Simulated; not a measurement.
**Field gradients of Ca4Al6O13 from run to run**

Cell of run 1: a Materials Project structure (computed, not necessarily an observed phase), taken as it stands.

```
CELL_PARAMETERS angstrom
-4.40203 4.40203 4.40203
4.40203 -4.40203 4.40203
4.40203 4.40203 -4.40203
ATOMIC_POSITIONS crystal
Ca 0.00000 0.69191 0.00000
Ca 0.69191 0.00000 0.00000
Ca 0.00000 0.00000 0.69191
Ca 0.30809 0.30809 0.30809
Al 0.75000 0.25000 0.50000
Al 0.75000 0.50000 0.25000
Al 0.25000 0.50000 0.75000
Al 0.50000 0.75000 0.25000
Al 0.50000 0.25000 0.75000
Al 0.25000 0.75000 0.50000
O 0.00000 0.00000 0.00000
O 0.55084 0.27981 0.55084
O 0.72019 0.27104 0.27104
O 0.27104 0.27104 0.72019
O 0.72896 0.44916 0.00000
O 0.00000 0.44916 0.72896
O 0.00000 0.72896 0.44916
O 0.27981 0.55084 0.55084
O 0.55084 0.55084 0.27981
O 0.44916 0.72896 0.00000
O 0.27104 0.72019 0.27104
O 0.44916 0.00000 0.72896
O 0.72896 0.00000 0.44916
```

Sites (sets of like atoms) are named by element and the number of their first atom in this list.

Relaxed positions (PBE, cell held):

```
CELL_PARAMETERS angstrom
-4.40203 4.40203 4.40203
4.40203 -4.40203 4.40203
4.40203 4.40203 -4.40203
ATOMIC_POSITIONS crystal
Ca 0.00000 0.69435 0.00000
Ca 0.69435 0.00000 0.00000
Ca 0.00000 0.00000 0.69435
Ca 0.30565 0.30565 0.30565
Al 0.75000 0.25000 0.50000
Al 0.75000 0.50000 0.25000
Al 0.25000 0.50000 0.75000
Al 0.50000 0.75000 0.25000
Al 0.50000 0.25000 0.75000
Al 0.25000 0.75000 0.50000
O 0.00000 0.00000 0.00000
O 0.54688 0.27824 0.54688
O 0.72176 0.26864 0.26864
O 0.26864 0.26864 0.72176
O 0.73136 0.45312 0.00000
O 0.00000 0.45312 0.73136
O 0.00000 0.73136 0.45312
O 0.27824 0.54688 0.54688
O 0.54688 0.54688 0.27824
O 0.45312 0.73136 0.00000
O 0.26864 0.72176 0.26864
O 0.45312 0.00000 0.73136
O 0.73136 0.00000 0.45312
```

All runs are DFT with the program (plane waves and PAW, scalar-relativistic unless spin–orbit coupling is named, Γ-centred meshes, Fermi–Dirac smearing where given) in this cell.

Run 1: PBE, atoms as given; 420 eV, 4×4×4 k-points, smearing 0.02 eV.
Run 2: PBE, atoms relaxed; 420 eV, 4×4×4 k-points, smearing 0.02 eV.
Run 3: r2SCAN, at the relaxed atoms; 500 eV, 4×4×4 k-points, smearing 0.02 eV.

**Question.** What does each run give, and what moves the gradients most?

**Answer.** 

```tsv
run	Ca V_zz (η)	Al V_zz (η)	O12 V_zz (η)
1	-3.67 (0.00)	0.28 (0.00)	2.51 (0.59)
2	-3.87 (0.00)	0.26 (0.00)	2.75 (0.61)
3	-3.98 (0.00)	0.27 (0.00)	2.57 (0.46)
```

V_zz in 10²¹ V/m²; 3 of the 4 sets of like atoms are followed. Against run 1, the gradient tensors on these sites move by at most 0.23 in run 2 (O12), 0.31 in run 3 (Ca). Taken one at a time, the functional (r2SCAN with its higher cutoff) moves the tensors on these sites by up to 0.33 (largest principal value of the change, on O12), the positions of the atoms (as given or relaxed) by 0.23 (O12).

With these PAW files V_zz is typically within 2 to 3 % of all-electron values, but misses above 10 % occur on Al. In runs 1, 3 the atoms aren't at the calculated equilibrium (largest force 0.33, 0.28 eV/Å).

Run times: 3 timed runs behind this (inputs of 23 atoms) took 29 to 61 s of wall time each, on one thread of Arm Neoverse V2. Launch command: `dft run input.yaml --threads 1 --pin off --max-ram 2560MiB --backend cpu --events-out ev --progress --plain --runs-dir out`. The hosts were shared, and the program was a development build.
